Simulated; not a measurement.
# ZrSi2: other elements on the same sites, part 3 of 4

Aim: put other elements on the sites of ZrSi2 (Zr → Hf; Si → Ge, Zr → Hf), relax each crystal within the symmetry of the start, and see how size, gap and stability follow.

DFT PBEsol, scalar-relativistic, plane waves, PAW. Earlier steps stand in the parts before.

### 7 Coarse relaxation (HfGe2)

input.yaml reads:

```yaml
crystal:
  lattice:
    - [1.8929667389, -7.5043018789, 0.0]
    - [1.8929667389, 7.5043018789, 0.0]
    - [0.0, 0.0, 3.767908823]
  atoms:
    - { symbol: Hf, position: [0.8952826021, 0.1047173979, 0.75] }
    - { symbol: Hf, position: [0.1047173979, 0.8952826021, 0.25] }
    - { symbol: Ge, position: [0.5539585034, 0.4460414966, 0.75] }
    - { symbol: Ge, position: [0.4460414966, 0.5539585034, 0.25] }
    - { symbol: Ge, position: [0.2502317899, 0.7497682101, 0.75] }
    - { symbol: Ge, position: [0.7497682101, 0.2502317899, 0.25] }
basis:
  ecutwfc: 420
kpoints:
  mp_grid: { grid: [6, 6, 6] }
hamiltonian:
  xc: pbesol
scf:
  occupations: { method: gaussian, width: 0.1 }
output:
  forces: true
  stress: true
  eigenvalues: true
relax:
  adjacent_minimum: "off"
  f_tol: 0.05
  max_steps: 60
  cell: { stress_tol: 0.5 }
```

Run with:

```sh
dft run input.yaml --threads 1 --pin off --max-ram 2560MiB --backend cpu --events-out ev --progress --plain --runs-dir out
```

Standard output:

```text
Warning: RAYON_NUM_THREADS=1 ignored (pool sized by the plan → 1); use --threads N
basis.fft_grid_basis auto: the FFT boxes are laid along the combinations [[1, 1, 0], [0, 1, 0], [0, 0, 1]] of the cell's own vectors, 3.786, 7.739 and 3.768 Å long. The dense box has 27×54×27 points. Along the cell's own vectors, as sized, it would have 54×54×27, 2.00 times as many. Of the 8 symmetry operations that the crystal satisfies within crystal.symmetry.tolerance (time reversal apart; of a slab, those that keep its plane) the dense box along the cell's own vectors carries 8, and the one as laid loses 4 of those. basis.fft_grid_basis: typed keeps the cell's own vectors: state it where this run's energies or levels are differenced outside the engine with another run's, or held beside a run that keeps those vectors.
Engine: dft, x86_64-unknown-linux-gnu
Pseudopotentials: kind: paw
Pseudopotential: Hf, paw, valence charge 26, recommended cutoff 420 eV (normal), Hf.paw
Pseudopotential: Ge, paw, valence charge 14, recommended cutoff 420 eV (normal), Ge.paw
Functional definition: PBEsol
  exchange = pbesol_x
  correlation = pbesol_c
Crystal: 6 atoms, lattice volume = 107.049 Å³
Basis set: ecut = 420 eV, 2063 PW (Γ), FFT grids on a1+a2, a2, a3, exchange–correlation on 54×108×54 points (8 copies of the dense FFT grid, shifted against one another)
Bands: 65, of which v1, the nominal top of the filled ones, is band 54 counted from 1 (53 counted from 0)
Symmetry: 8 space group operations
Space group: Cmcm (ITA 63), of the structure as read, at distance tolerance 4.7e-5 Å
k-points: 52 of 216
Non-local potential: Hf, projectors of the file, l = 0: 3, l = 1: 2, l = 2: 2, l = 3: 3
Non-local potential: Ge, projectors of the file, l = 0: 2, l = 1: 2, l = 2: 3, l = 3: 1
PAW form: soft (Blöchl's): semilocal exchange-correlation on the pseudo side does not see the compensation charge
PAW frozen core: Hf, regenerated for the run's functional, and the local potential with it (the file was generated under x = pbe(κ = 0.804, μ = 0.2195149727645171), c = pbe(β = 0.06672455060314922))
PAW frozen core: Ge, regenerated for the run's functional, and the local potential with it (the file was generated under x = pbe(κ = 0.804, μ = 0.2195149727645171), c = pbe(β = 0.06672455060314922))
PAW one-centre angular grid: Hf, 590 points (default); XC on 64 Gauss nodes
PAW one-centre angular grid: Ge, 590 points (default); XC on 64 Gauss nodes
Initial density: superposition of atomic densities (neutral atoms: chi_scale 0, normalization atom), corrected by the library's trained network
Initial wavefunctions: pseudopotential atomic-orbital guess
Functional: x = pbesol(κ = 0.804, μ = 0.12345679012345678), c = pbesol(β = 0.046)
SCF iter   1: F=—  HF=-48213.308805 eV  |F-HF|=—  |Δ(HF+E_count)|=         —  Δρ=3.60e-3  dr2=2.95e-2  ethr=1.77e-3  ⟨swp⟩=5.6  Hψ=10418  notcnv=0  defer=5
preconditioner: auto → Kerker (q_TF=auto, 2.732 Å⁻¹)  [metal: Δε(μ)=0.037 eV  Ē_g=20.483 eV  σ=0.100 eV  W_gap=0.21  n_scr=44 (ndim 8)  ℏωp=36.6 eV  f_vac=0.000  D(μ)=1.77/eV (n_scr^D=10)]
SCF iter   2: F=—  HF=-48213.305539 eV  |F-HF|=—  |Δ(HF+E_count)|=   3.27e-3  Δρ=1.99e-3  dr2=1.06e-2  ethr=2.73e-5  ⟨swp⟩=2.9  Hψ=6325  notcnv=0  defer=6
SCF iter   3: F=—  HF=-48213.304619 eV  |F-HF|=—  |Δ(HF+E_count)|=   9.21e-4  Δρ=8.57e-4  dr2=2.29e-3  ethr=9.80e-6  ⟨swp⟩=2.0  Hψ=3410  notcnv=0  defer=6
SCF iter   4: F=—  HF=-48213.304298 eV  |F-HF|=—  |Δ(HF+E_count)|=   3.20e-4  Δρ=2.48e-4  dr2=1.84e-4  ethr=2.12e-6  ⟨swp⟩=2.0  Hψ=3721  notcnv=0  defer=6
SCF iter   5: F=—  HF=-48213.304265 eV  |F-HF|=—  |Δ(HF+E_count)|=   3.30e-5  Δρ=5.60e-5  dr2=8.52e-6  ethr=1.70e-7  ⟨swp⟩=2.0  Hψ=3698  notcnv=0  defer=6
SCF iter   6: F=—  HF=-48213.304272 eV  |F-HF|=—  |Δ(HF+E_count)|=   6.44e-6  Δρ=4.59e-5  dr2=4.53e-6  ethr=7.88e-9  ⟨swp⟩=2.0  Hψ=6031  notcnv=0  defer=6
SCF iter   7: F=—  HF=-48213.304270 eV  |F-HF|=—  |Δ(HF+E_count)|=   1.34e-6  Δρ=1.59e-5  dr2=4.41e-7  ethr=4.19e-9  ⟨swp⟩=2.0  Hψ=5926  notcnv=0  defer=6
SCF iter   8: F=—  HF=-48213.304270 eV  |F-HF|=—  |Δ(HF+E_count)|=   3.56e-7  Δρ=9.34e-6  dr2=9.63e-8  ethr=9.26e-11  ⟨swp⟩=8.9  Hψ=14021  notcnv=0
SCF iter   9: F=-48213.304270 eV  HF=-48213.304270 eV  |F-HF|=8.64e-9  |Δ(HF+E_count)|=   8.97e-8  Δρ=3.97e-6  dr2=2.58e-8  ethr=8.91e-11  ⟨swp⟩=4.0  Hψ=11258  notcnv=0
SCF 1 converged in 9 iterations: F = -48213.304270 eV  dr2 = 2.58e-8
relax step   1: F+E_penalty+E_count = -48213.30426975 eV  Δ(F+E_penalty+E_count) = +0.000e0 eV  max|allowed force component| = 9.463e-1 eV/Å  Δτ_max = 0.0000 Å  P = -2.443 GPa  Ω = 107.049 Å³  (9 SCF iters, dr2 threshold 1.00e-7 eV, accepted)
Crystal: 6 atoms, lattice volume = 99.339 Å³
Basis set: ecut = 420 eV, 1949 PW (Γ), FFT grids on a1+a2, a2, a3, exchange–correlation on 54×108×54 points (8 copies of the dense FFT grid, shifted against one another)
Initial density: handed on by an earlier stage of this run
Initial wavefunctions: those handed on with the density
iter 1 solved again at ethr=1.88e-4 eV; its pass at ethr=3.10e-3 eV (dr2=2.03e-1 eV) is discarded
SCF iter   1: F=—  HF=-48213.305311 eV  |F-HF|=—  |Δ(HF+E_count)|=         —  Δρ=1.05e-2  dr2=2.02e-1  ethr=1.88e-4  ⟨swp⟩=1.4  Hψ=15221  notcnv=0
preconditioner: auto → Kerker (q_TF=auto, 2.767 Å⁻¹)  [metal: Δε(μ)=0.037 eV  Ē_g=20.671 eV  σ=0.100 eV  W_gap=0.21  n_scr=44 (ndim 8)  ℏωp=38.0 eV  f_vac=0.000  D(μ)=1.20/eV (n_scr^D=2)]
SCF iter   2: F=—  HF=-48213.264422 eV  |F-HF|=—  |Δ(HF+E_count)|=   4.09e-2  Δρ=6.01e-3  dr2=6.82e-2  ethr=1.87e-4  ⟨swp⟩=2.0  Hψ=3856  notcnv=0
SCF iter   3: F=—  HF=-48213.244463 eV  |F-HF|=—  |Δ(HF+E_count)|=   2.00e-2  Δρ=1.64e-3  dr2=4.24e-3  ethr=6.32e-5  ⟨swp⟩=2.1  Hψ=6210  notcnv=0
SCF iter   4: F=—  HF=-48213.242668 eV  |F-HF|=—  |Δ(HF+E_count)|=   1.79e-3  Δρ=6.16e-4  dr2=1.09e-3  ethr=3.92e-6  ⟨swp⟩=2.0  Hψ=6044  notcnv=0
SCF iter   5: F=—  HF=-48213.242579 eV  |F-HF|=—  |Δ(HF+E_count)|=   8.88e-5  Δρ=3.55e-4  dr2=2.38e-4  ethr=1.01e-6  ⟨swp⟩=2.0  Hψ=6194  notcnv=0
SCF iter   6: F=—  HF=-48213.242484 eV  |F-HF|=—  |Δ(HF+E_count)|=   9.53e-5  Δρ=1.02e-4  dr2=2.67e-5  ethr=2.20e-7  ⟨swp⟩=2.0  Hψ=6123  notcnv=0
SCF iter   7: F=—  HF=-48213.242474 eV  |F-HF|=—  |Δ(HF+E_count)|=   1.00e-5  Δρ=3.26e-5  dr2=1.90e-6  ethr=2.47e-8  ⟨swp⟩=2.8  Hψ=6827  notcnv=0
SCF iter   8: F=—  HF=-48213.242473 eV  |F-HF|=—  |Δ(HF+E_count)|=   1.15e-6  Δρ=1.35e-5  dr2=4.47e-7  ethr=5.56e-10  ⟨swp⟩=7.2  Hψ=17761  notcnv=0
SCF iter   9: F=-48213.242472 eV  HF=-48213.242472 eV  |F-HF|=4.13e-8  |Δ(HF+E_count)|=   7.07e-7  Δρ=3.65e-6  dr2=3.45e-8  ethr=4.14e-10  ⟨swp⟩=5.1  Hψ=12790  notcnv=0
SCF 2 converged in 9 iterations: F = -48213.242472 eV  dr2 = 3.45e-8
relax step   2: F+E_penalty+E_count = -48213.24247207 eV  Δ(F+E_penalty+E_count) = +6.180e-2 eV  max|allowed force component| = 1.125e0 eV/Å  Δτ_max = 0.1193 Å  P = +7.341 GPa  Ω = 99.339 Å³  energy of the carried Pulay correction = +1.910e-3 eV  (9 SCF iters, dr2 threshold 6.00e-7 eV, rejected (line search))
Crystal: 6 atoms, lattice volume = 104.689 Å³
Basis set: ecut = 420 eV, 2031 PW (Γ), FFT grids on a1+a2, a2, a3, exchange–correlation on 54×108×54 points (8 copies of the dense FFT grid, shifted against one another)
iter 1 solved again at ethr=1.20e-4 eV; its pass at ethr=3.10e-3 eV (dr2=1.29e-1 eV) is discarded
SCF iter   1: F=—  HF=-48213.459351 eV  |F-HF|=—  |Δ(HF+E_count)|=         —  Δρ=6.50e-3  dr2=1.30e-1  ethr=1.20e-4  ⟨swp⟩=1.1  Hψ=14533  notcnv=0
preconditioner: auto → Kerker (q_TF=auto, 2.742 Å⁻¹)  [metal: Δε(μ)=0.019 eV  Ē_g=20.615 eV  σ=0.100 eV  W_gap=0.11  n_scr=44 (ndim 8)  ℏωp=37.0 eV  f_vac=0.000  D(μ)=1.05/eV (n_scr^D=2)]
SCF iter   2: F=—  HF=-48213.440440 eV  |F-HF|=—  |Δ(HF+E_count)|=   1.89e-2  Δρ=3.95e-3  dr2=5.98e-2  ethr=1.20e-4  ⟨swp⟩=1.5  Hψ=3427  notcnv=0
SCF iter   3: F=—  HF=-48213.427939 eV  |F-HF|=—  |Δ(HF+E_count)|=   1.25e-2  Δρ=1.30e-3  dr2=5.57e-3  ethr=5.53e-5  ⟨swp⟩=3.0  Hψ=6564  notcnv=0
SCF iter   4: F=—  HF=-48213.425972 eV  |F-HF|=—  |Δ(HF+E_count)|=   1.97e-3  Δρ=7.01e-4  dr2=2.16e-3  ethr=5.15e-6  ⟨swp⟩=2.0  Hψ=5881  notcnv=0
SCF iter   5: F=—  HF=-48213.425747 eV  |F-HF|=—  |Δ(HF+E_count)|=   2.25e-4  Δρ=2.57e-4  dr2=2.00e-4  ethr=2.00e-6  ⟨swp⟩=2.0  Hψ=4720  notcnv=0
SCF iter   6: F=—  HF=-48213.425631 eV  |F-HF|=—  |Δ(HF+E_count)|=   1.16e-4  Δρ=1.33e-4  dr2=2.72e-5  ethr=1.85e-7  ⟨swp⟩=2.0  Hψ=6191  notcnv=0
SCF iter   7: F=—  HF=-48213.425630 eV  |F-HF|=—  |Δ(HF+E_count)|=   1.11e-6  Δρ=4.25e-5  dr2=3.89e-6  ethr=2.52e-8  ⟨swp⟩=2.0  Hψ=6185  notcnv=0
SCF iter   8: F=—  HF=-48213.425630 eV  |F-HF|=—  |Δ(HF+E_count)|=   6.44e-7  Δρ=1.44e-5  dr2=4.81e-7  ethr=3.61e-9  ⟨swp⟩=2.0  Hψ=6182  notcnv=0
SCF iter   9: F=—  HF=-48213.425630 eV  |F-HF|=—  |Δ(HF+E_count)|=   8.82e-8  Δρ=6.34e-6  dr2=5.42e-8  ethr=4.45e-10  ⟨swp⟩=2.0  Hψ=6190  notcnv=0
SCF iter  10: F=—  HF=-48213.425630 eV  |F-HF|=—  |Δ(HF+E_count)|=   8.36e-9  Δρ=4.02e-6  dr2=2.30e-8  ethr=5.02e-11  ⟨swp⟩=2.0  Hψ=6191  notcnv=0
SCF iter  11: F=-48213.425630 eV  HF=-48213.425630 eV  |F-HF|=1.59e-9  |Δ(HF+E_count)|=   1.98e-8  Δρ=1.17e-6  dr2=2.05e-9  ethr=5.56e-12  ⟨swp⟩=3.0  Hψ=13972  notcnv=0
SCF 3 converged in 11 iterations: F = -48213.425630 eV  dr2 = 2.05e-9
relax step   3: F+E_penalty+E_count = -48213.42562952 eV  Δ(F+E_penalty+E_count) = -1.214e-1 eV  max|allowed force component| = 1.581e-1 eV/Å  Δτ_max = 0.0918 Å  P = -0.336 GPa  Ω = 104.689 Å³  energy of the carried Pulay correction = +5.697e-4 eV  (11 SCF iters, accepted)
[... 12 lines left out ...]
relax step   4: F+E_penalty+E_count = -48213.42592620 eV  Δ(F+E_penalty+E_count) = -2.967e-4 eV  max|allowed force component| = 1.411e-2 eV/Å  Δτ_max = 0.0203 Å  P = -0.057 GPa  Ω = 104.483 Å³  energy of the carried Pulay correction = +6.200e-4 eV  (7 SCF iters, dr2 threshold 6.00e-7 eV, accepted)
[... 11 lines left out ...]
relax step   5: F+E_penalty+E_count = -48213.43036705 eV  Δ(F+E_penalty+E_count) = -4.441e-3 eV  max|allowed force component| = 1.012e-2 eV/Å  Δτ_max = 0.0047 Å  P = +0.067 GPa  Ω = 104.289 Å³  energy of the carried Pulay correction = +6.676e-4 eV  (6 SCF iters, dr2 threshold 6.00e-7 eV, accepted)
Basis set: ecut = 420 eV, 2035 PW (Γ), FFT grids on a1+a2, a2, a3, exchange–correlation on 54×108×50 points (8 copies of the dense FFT grid, shifted against one another)
Initial wavefunctions: pseudopotential atomic-orbital guess (no wavefunctions were taken with the density)
iter 1 solved again at ethr=1.16e-8 eV; its pass at ethr=3.10e-3 eV (dr2=1.25e-5 eV) is discarded
SCF iter   1: F=—  HF=-48213.429683 eV  |F-HF|=—  |Δ(HF+E_count)|=         —  Δρ=2.47e-4  dr2=1.77e-6  ethr=1.16e-8  ⟨swp⟩=3.1  Hψ=20014  notcnv=0
preconditioner: auto → Kerker (q_TF=auto, 2.744 Å⁻¹)  [metal: Δε(μ)=0.013 eV  Ē_g=20.579 eV  σ=0.100 eV  W_gap=0.07  n_scr=44 (ndim 8)  ℏωp=37.1 eV  f_vac=0.000  D(μ)=0.82/eV (n_scr^D=2)]
SCF iter   2: F=—  HF=-48213.429696 eV  |F-HF|=—  |Δ(HF+E_count)|=   1.25e-5  Δρ=1.26e-4  dr2=6.72e-7  ethr=1.64e-9  ⟨swp⟩=2.9  Hψ=6113  notcnv=0
SCF iter   3: F=—  HF=-48213.429700 eV  |F-HF|=—  |Δ(HF+E_count)|=   4.48e-6  Δρ=3.49e-5  dr2=1.38e-7  ethr=6.22e-10  ⟨swp⟩=2.0  Hψ=6057  notcnv=0
SCF iter   4: F=—  HF=-48213.429700 eV  |F-HF|=—  |Δ(HF+E_count)|=   3.18e-7  Δρ=3.44e-6  dr2=3.38e-8  ethr=1.28e-10  ⟨swp⟩=2.0  Hψ=4150  notcnv=0
SCF iter   5: F=—  HF=-48213.429700 eV  |F-HF|=—  |Δ(HF+E_count)|=   5.49e-9  Δρ=3.28e-6  dr2=1.18e-8  ethr=3.13e-11  ⟨swp⟩=2.3  Hψ=6202  notcnv=0
SCF iter   6: F=-48213.429700 eV  HF=-48213.429700 eV  |F-HF|=3.64e-10  |Δ(HF+E_count)|=  3.13e-10  Δρ=8.58e-7  dr2=6.89e-10  ethr=5.56e-12  ⟨swp⟩=4.0  Hψ=10369  notcnv=0
SCF 6 converged in 6 iterations: F = -48213.429700 eV  dr2 = 6.89e-10
relax step   6: F+E_penalty+E_count = -48213.42970031 eV  Δ(F+E_penalty+E_count) = +6.667e-4 eV  max|allowed force component| = 1.016e-2 eV/Å  Δτ_max = 0.0000 Å  P = +0.066 GPa  Ω = 104.289 Å³  stress off target by 1.44e-1 GPa  SCF on the basis re-selected at this cell (its energy is not comparable with the rows above)  (6 SCF iters)
basis re-selected at this cell: Δ(F+E_penalty+E_count) = +6.667e-4 eV, ΔP = -0.000 GPa vs the last step (what re-selecting the basis moved, of the pressure what is left beyond the Pulay correction that the steps carried, after the strain that the cell walked since its last selection, with what the two solves' SCF thresholds leave and, on support functions, any second-order correction that the steps lacked; it is no measure of the basis error at this ecutwfc). The dense FFT grid was sized anew with the basis: this SCF ran on 27×54×25 points, the steps before it on 27×54×27, so part of this shift can come from that change (see relax.cell in the input reference). This SCF's stress stands 1.44e-1 GPa from its target on what of the cell is left free (relax.cell.stress_tol is 5.00e-1 GPa) and its largest allowed force component is 1.02e-2 eV/Å (relax.f_tol is 5.00e-2 eV/Å): within both
SCF converged after 6 iterations
Free energy (F): -48213.429700 eV
Harris-Foulkes:  -48213.429700 eV  (|F-HF|=3.64e-10)
Internal energy: -48213.425588 eV  (E = F + TS)
E sigma→0 (E₀):  -48213.427644 eV
Entropy (-TS):   -0.004112 eV (-0.685 meV/atom)
Fermi energy:    17.047452 eV
--- Per-component energies (eV) ---
  E_band       = -234.907823
  E_kinetic    = 1301.142257
  E_local      = -18457.106142  (includes V_loc(G=0)·N_el)
  E_nonlocal   = -798.740506
  E_hartree    = 8461.467502
  E_xc         = -900.471761
  E_vxc        = -798.032966  (∫ρ·V_xc dr)
  E_paw        = -21526.962750  (= ΣΔE_a)
  E_vpaw       = 1594.894907  (= ΣTr[D̂ρ^β])
  E_aug_tail   = 0.001313  (compensation charges beyond the density's cutoff)
  E_ewald      = -16298.929429
  E_core_change = 6.173928  (= ΣΔE_core)
  E_smearing   = -0.004112  (= −TS)
  E_closure    = -0.000000  (closes the sum)
  Σ components = -48213.429700   (vs F -48213.429700, Δ=0.00e0)
--- Forces (eV/Å), atoms counted from 1 ---
  atom   1  Hf     0.00000000     0.00724702     0.00000000
  atom   2  Hf     0.00000000    -0.00724702     0.00000000
  atom   3  Ge    -0.00000000    -0.01015586     0.00000000
  atom   4  Ge     0.00000000     0.01015586    -0.00000000
  atom   5  Ge     0.00000000    -0.00581944    -0.00000000
  atom   6  Ge    -0.00000000     0.00581944     0.00000000
  max |Σ_I F_I| component: 0.00e0 eV/Å
--- Stress (GPa, compression-positive) ---
       -0.004734       0.000000       0.000000
        0.000000       0.143952       0.000000
        0.000000       0.000000       0.059030
  P = ⅓ Tr σ = 0.0661 GPa (0.661 kbar)
--- Band table (eV; the first three rows and the last of 52) ---
  k-point 0: bands = ["-45.2463", "-45.2424", "-14.0093", "-13.9741", "-13.9603", "-13.9274", "-13.9051", "-13.9006", "-7.8670", "-7.8146", "-7.7992", "-7.7325", "-7.7284", "-7.7130", "-7.7026", "-7.6760", "-7.6734", "-7.6556", "-7.6340", "-7.6212", "-7.6068", "-7.5893", "-7.5852", "-7.5196", "-7.5073", "-7.5058", "-7.4649", "-7.4291", "3.8444", "4.7389", "4.7474", "4.7510", "4.7512", "4.7523", "4.7533", "4.7543", "4.7567", "4.7578", "4.7623", "4.7649", "4.7654", "4.7705", "4.7751", "5.8837", "7.8522", "12.6075", "13.9750", "14.0755", "14.1323", "14.1725", "14.6720", "14.8058", "14.8911", "16.8496", "18.4913", "18.8408", "18.8637", "19.0179", "19.0772", "19.2005", "19.3863", "19.6100", "20.8919", "21.0485", "21.1148"]
  k-point 1: bands = ["-45.2455", "-45.2421", "-14.0040", "-13.9727", "-13.9607", "-13.9565", "-13.9239", "-13.9041", "-7.8573", "-7.8041", "-7.7764", "-7.7350", "-7.7340", "-7.7095", "-7.6884", "-7.6835", "-7.6753", "-7.6498", "-7.6317", "-7.6200", "-7.5953", "-7.5837", "-7.5814", "-7.5295", "-7.5133", "-7.5114", "-7.4729", "-7.4560", "4.1731", "4.7413", "4.7450", "4.7499", "4.7514", "4.7519", "4.7547", "4.7552", "4.7575", "4.7598", "4.7607", "4.7655", "4.7675", "4.7694", "4.7724", "6.1360", "8.1698", "11.0895", "12.3367", "14.1950", "14.2317", "14.6809", "14.6899", "14.8197", "15.6847", "17.0513", "17.8357", "17.8795", "18.0948", "18.2772", "19.3921", "20.1096", "20.3314", "20.4971", "21.3525", "21.5526", "21.7616"]
  k-point 2: bands = ["-45.2437", "-45.2417", "-14.0109", "-14.0069", "-13.9692", "-13.9623", "-13.9486", "-13.9135", "-7.8298", "-7.7774", "-7.7559", "-7.7331", "-7.7122", "-7.7121", "-7.7108", "-7.6640", "-7.6512", "-7.6428", "-7.6257", "-7.6185", "-7.5699", "-7.5683", "-7.5682", "-7.5554", "-7.5291", "-7.5289", "-7.5255", "-7.4956", "4.7273", "4.7392", "4.7473", "4.7487", "4.7528", "4.7539", "4.7557", "4.7598", "4.7626", "4.7638", "4.7647", "4.7660", "4.7672", "4.7699", "5.1580", "6.8885", "8.3925", "9.2847", "10.6022", "13.1515", "14.4554", "14.5350", "15.0674", "15.1470", "16.3194", "16.8919", "17.1330", "17.8908", "18.4297", "18.8841", "19.2557", "19.5142", "19.9337", "20.7006", "20.8582", "21.1981", "22.9001"]
  k-point 51: bands = ["-45.2422", "-45.2422", "-14.0320", "-14.0320", "-13.9652", "-13.9652", "-13.9304", "-13.9304", "-7.7911", "-7.7911", "-7.7443", "-7.7443", "-7.7231", "-7.7231", "-7.6485", "-7.6485", "-7.6220", "-7.6220", "-7.6208", "-7.6208", "-7.6036", "-7.6036", "-7.5493", "-7.5493", "-7.5475", "-7.5475", "-7.5284", "-7.5284", "4.7355", "4.7355", "4.7469", "4.7469", "4.7540", "4.7540", "4.7571", "4.7571", "4.7647", "4.7647", "4.7670", "4.7670", "4.7681", "4.7681", "7.0360", "7.0360", "7.4075", "7.4075", "12.7663", "12.7663", "13.8632", "13.8632", "14.6121", "14.6121", "16.3745", "16.3745", "16.8603", "16.8603", "19.4966", "19.4966", "19.8415", "19.8415", "20.5855", "20.5855", "21.2971", "21.2971", "23.1605"]
--- Relaxed structure (5 steps of the walk, 4 accepted, 1 SCFs on fresh bases) ---
  F+E_penalty+E_count = -48213.42970031 eV   max|allowed force component| = 1.016e-2 eV/Å   (the final SCF, on the basis selected at the relaxed cell)
  cell:  # Å, volume = 104.2890 Å³
    - [1.9012654812696215, -7.340884625048027, -1.052320366150269e-33]
    - [1.9012654812696215, 7.340884625048027, 7.739881556674617e-34]
    - [-1.3850738254386176e-34, 4.584946144174708e-34, 3.7360885008363653]
  atoms:
    - { symbol: Hf, position: [0.8959123844031321, 0.10408761559686774, 0.75] }
    - { symbol: Hf, position: [0.10408761559686774, 0.8959123844031321, 0.25] }
    - { symbol: Ge, position: [0.5613365952385873, 0.43866340476141247, 0.75] }
    - { symbol: Ge, position: [0.43866340476141247, 0.5613365952385873, 0.25] }
    - { symbol: Ge, position: [0.249789330856512, 0.7502106691434879, 0.75] }
    - { symbol: Ge, position: [0.7502106691434879, 0.249789330856512, 0.25] }
```

It took 83 s on 1 thread of Intel Xeon 6975P-C (Granite Rapids), shared host; peak memory 0.64 GiB.

Step by step:

```
step  E - E(step 1) (eV/cell)  largest force component (eV/Å)  pressure (GPa)  volume (Å³)
   1                   0.0000                          0.9463           -2.44       107.05
   2                   0.0618                          1.1254            7.34        99.34
   3                  -0.1214                          0.1581           -0.34       104.69
   4                  -0.1217                          0.0141           -0.06       104.48
   5                  -0.1261                          0.0101            0.07       104.29
   6                  -0.1254                          0.0102            0.07       104.29
```

Step 1 is the start. Step 6 repeats the geometry before it on a plane-wave basis chosen anew for that cell, so its energy need not be comparable with the rows above. Step 2 was tried and not accepted.

Lengths and angles in the start's conventional setting:

|  | before | after | change |
| --- | --- | --- | --- |
| a (Å) | 3.786 | 3.803 | +0.4 % |
| b (Å) | 15.009 | 14.682 | -2.2 % |
| c (Å) | 3.768 | 3.736 | -0.8 % |
| volume (Å³/atom) | 17.84 | 17.38 | -2.6 % |
| shortest distance (Å) | 2.484 | 2.595 | +4.4 % |
| space group (0.01 Å) | Cmcm | Cmcm | same |

Forces and stress were held to the start's 8 operations: a distortion of lower symmetry was not tested.

[end of part 3 of 4]
